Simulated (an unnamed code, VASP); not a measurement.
MgF2: VASP beside the unnamed code

Contents of POSCAR:

```
MgF2
1.0
    2.9836117239      0.0000000000      0.0000000000
    0.0000000000      1.3751906258      3.6199017176
    0.0000000000     -1.3751906258      3.6199017176
Mg F
1 2
Direct
    0.5000000000      0.0271894923      0.0271894923
    0.0000000000      0.5782578598      0.5782578598
    0.5000000000      0.2695521479      0.2695521479
```

INCAR.step1

```
SYSTEM = MgF2
ALGO = Normal ; EDIFF = 1E-4
ENCUT = 520 ; GGA = PE
ISMEAR = 0 ; LASPH = .True.
LCHARG = .False. ; LREAL = .False.
LWAVE = .True. ; NBANDS = 15
NELM = 60 ; PREC = Accurate
SIGMA = 0.02
```

Contents of INCAR.step2:

```
SYSTEM = MgF2
ALGO = Normal ; EDIFF = 1E-6
ENCUT = 520 ; ISIF = 2
ISMEAR = 0 ; ISTART = 1
LASPH = .True. ; LCHARG = .True.
LELF = .True. ; LMIXTAU = .True.
LREAL = .False. ; LVHAR = .True.
LWAVE = .False. ; METAGGA = R2SCAN
NBANDS = 15 ; NELM = 60
PREC = Accurate ; SIGMA = 0.02
```

KPOINTS

```
k-points
0
Gamma
  8 8 8
  0 0 0
```

Input for the unnamed code:

```yaml
crystal:
  lattice:
    - [2.9836117239, 0.0, 0.0]
    - [0.0, 1.3751906258, 3.6199017176]
    - [0.0, -1.3751906258, 3.6199017176]
  atoms:
    - { symbol: Mg, position: [0.5, 0.0271894923, 0.0271894923] }
    - { symbol: F, position: [0.0, 0.5782578598, 0.5782578598] }
    - { symbol: F, position: [0.5, 0.2695521479, 0.2695521479] }
basis:
  ecutwfc: 500
kpoints:
  mp_grid: { grid: [8, 8, 8] }
hamiltonian:
  xc: r2scan
scf:
  occupations: { method: gaussian, width: 0.02 }
output:
  forces: true
  stress: true
  eigenvalues: true
```

Alike in both runs: task single point; functional r2SCAN; k mesh 8 × 8 × 8; occupations gaussian, width 0.02 eV; no spin polarisation.

|  | VASP | unnamed code |
| --- | --- | --- |
| version | VASP 6.6.1 | unnamed code |
| potentials or method | VASP PAW PBE potentials, release 64 (Mg, F) | scalar-relativistic, plane waves, PAW |
| plane-wave cutoff (eV) | 520 | 500 |
| valence electrons in the cell | 16 | 24 |

The unnamed code gave:

* gap on the k mesh at the Fermi level (eV): 6.79
* least direct gap on the mesh (eV): 6.80
* pressure (GPa): 8.9
* largest component of the traceless stress (GPa): 2.90
* rms of the force components (eV/Å): 1.720

Question: Estimate VASP's values.

Answer: gap on the k mesh at the Fermi level (eV): 6.73; least direct gap on the mesh (eV): 6.73; pressure (GPa): 7.8; largest component of the traceless stress (GPa): 2.54; rms of the force components (eV/Å): 1.748.

Atom by atom the forces differ by 0.028 eV/Å (rms over components). The two sets of potentials don't hold the same shells in valence.

Caveats: the PAW data sets were made with another functional, which shifts forces and pressure a little (VASP). A k mesh can miss the band edges.

Time and hardware:

|  | VASP | unnamed code |
| --- | --- | --- |
| wall time | not given | 17 s |
| run on | 1 core | 1 thread |
| processor | Intel Xeon Platinum 8488C (Sapphire Rapids) | not recorded |
| launch command | `mpirun -np 1 vasp_std > vasp.out` | `dft run input.yaml --threads 1 --pin off --max-ram 1331MiB --backend cpu --events-out ev --progress --plain --runs-dir out` |

Each run was timed once on a host shared with other jobs, which can slow it. A run may also have computed things that aren't shown. The unnamed code was a development build. These times show the scale of the cost.
